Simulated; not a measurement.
YTl: a sweep of one setting

```
Y Tl
1.0
     3.77760    0.00000    0.00000
     0.00000    3.77760    0.00000
     0.00000    0.00000    3.77760
Y Tl
1 1
Cartesian
  1.8888 1.8888 1.8888
  0.0000 0.0000 0.0000
```

Atom numbers follow the list: Y1, Tl2.

Structure from Materials Project entry mp-11575 (possibly hypothetical), not relaxed further.

Spin–orbit coupling is left out, though it moves levels of the heavy atoms by tenths of an eV or more.

All numbers below come from an electronic-structure code, DFT, r2SCAN, PAW with the program's default frozen-core files, scalar-relativistic.

Numerical set-up: a Γ-centred 11×11×11 k mesh, Fermi–Dirac smearing of 0.08 eV, cutoff 500 eV, no spin polarisation; the PAW files were made with PBE, and the program remakes their frozen cores for this functional. One setting is then changed at a time.

P includes the program's estimate of the Pulay (finite-basis) term, listed apart; without it the pressure would be far more sensitive to the cutoff.

| PAW cutoff (eV) | free energy less the base's (meV/atom) | P (GPa) | Pulay term in P (GPa) |
| --- | --- | --- | --- |
| 500 (base) | 0.0 | 0.10 | 0.01 |
| 250 | 469 | 0.18 | 19.04 |
| 300 | 45.7 | 0.19 | ? |
| 350 | 4.4 | 0.13 | 0.19 |
| 500 | 0.0 | 0.10 | 0.01 |
| 800 | ? | 0.10 | 0.01 |

**Question.** Fill in "Pulay term in P (GPa)" for the row "300".

**Answer.** 2.81.

**Question.** Fill in "free energy less the base's (meV/atom)" for the row "800".

**Answer.** -1.5.

Cost: 6 timed runs behind this (inputs of 2 atoms) took 3.3 to 32 s of wall time each (median 5.2 s), on one thread (processor not recorded). The program was a development build.
